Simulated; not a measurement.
**NbRu$_{3}$: strain energy, fitted**

NbRu$_{3}$, Pm-3m, a = 3.851 Å. The structure is a COD entry; whether it is the stable form wasn't checked. The program: PBEsol, PAW, 420 eV, Γ-centred 14×14×14 mesh on 4 atoms, Gaussian smearing 0.10 eV; no spin polarisation. Series: strain along c alone, the other axes held, atoms fixed by symmetry; x is the strain in per cent. y is the free energy over the unstrained cell, V0 = 14.279 Å³/atom.

| x (%) | y (meV/atom) |
| --- | --- |
| -6.0 | ? |
| -4.0 | 32.54 |
| -2.0 | 7.80 |
| 0.0 | 0.00 |
| 2.0 | 7.14 |
| 4.0 | 27.68 |
| 6.0 | 59.71 |

**Question.** Fit y = c2 x² + c3 x³ to the other rows, turn c2 into a modulus, and predict the missing energy.

**Answer.** Least squares on the rows shown. y = 1.8825 x² − 0.037427 x³. In eV per unit strain² c2 is 18.82; this is C33 with relaxed ions (E = ½ C33 V0 ε²): 2 × 18.82 × 160.2 / (14.279) = 422 GPa. At x = -6.0 the fit asked for gives 75.85 meV/atom. The run gave 75.93 meV/atom, so the fit is 0.08 meV/atom too low, within twice the rms miss on the fitted rows (0.05 meV/atom).

Cost: 7 runs of about 3.3 core-minutes in all, on Arm Neoverse V1 (shared hosts).